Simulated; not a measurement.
LuH2:

```
CELL_PARAMETERS angstrom
0.00000 2.51650 2.51650
2.51650 0.00000 2.51650
2.51650 2.51650 0.00000
ATOMIC_POSITIONS crystal
Lu 0.00000 0.00000 0.00000
H 0.75000 0.75000 0.75000
H 0.25000 0.25000 0.25000
```

Base run:

| Property | Result |
| --- | --- |
| Program | unnamed code |
| Functional | PBEsol |
| Potentials or basis | built-in PAW |
| Cutoff | 420 eV (not typed: the program's choice for these potentials) |
| k mesh | 9 × 9 × 9 |
| Occupations | fermi-dirac, width 0.05 eV |
| Spin | no spin polarisation |

Its results: band gap on the k mesh none (metal or under the smearing width); pressure -4.0 GPa.

Question: After a change of settings the same cell gave: band gap on the k mesh none (metal or under the smearing width); pressure -6.7 GPa. Which change was it?
A. functional from PBEsol to LDA
B. functional from PBEsol to RPBE
C. k mesh from 9 × 9 × 9 to 7 × 7 × 7; spin from no spin polarisation to spin-orbit coupling, no magnetisation; potential files from those of the base run to others of the same set

Answer: A.

LDA binds more tightly than PBEsol, so the same cell stands under less pressure.

Caveats: spin-orbit coupling is left out, which moves the levels of the heavy elements; the PAW data sets come from PBE, with cores solved anew for the run's functional, which leaves a small shift of forces and pressure.

Runs at the PBE level aren't shown here.

Wall times with 3 atoms in the input: RPBE band structure, 1.4 s; PBEsol band structure, 1.5 s; LDA band structure, 1.8 s; PBEsol band structure with spin-orbit coupling, 11 s. They ran on 2 threads of Intel Xeon Platinum 8488C (Sapphire Rapids). This isn't a like-for-like benchmark. The hosts were shared, and the program was a development build.
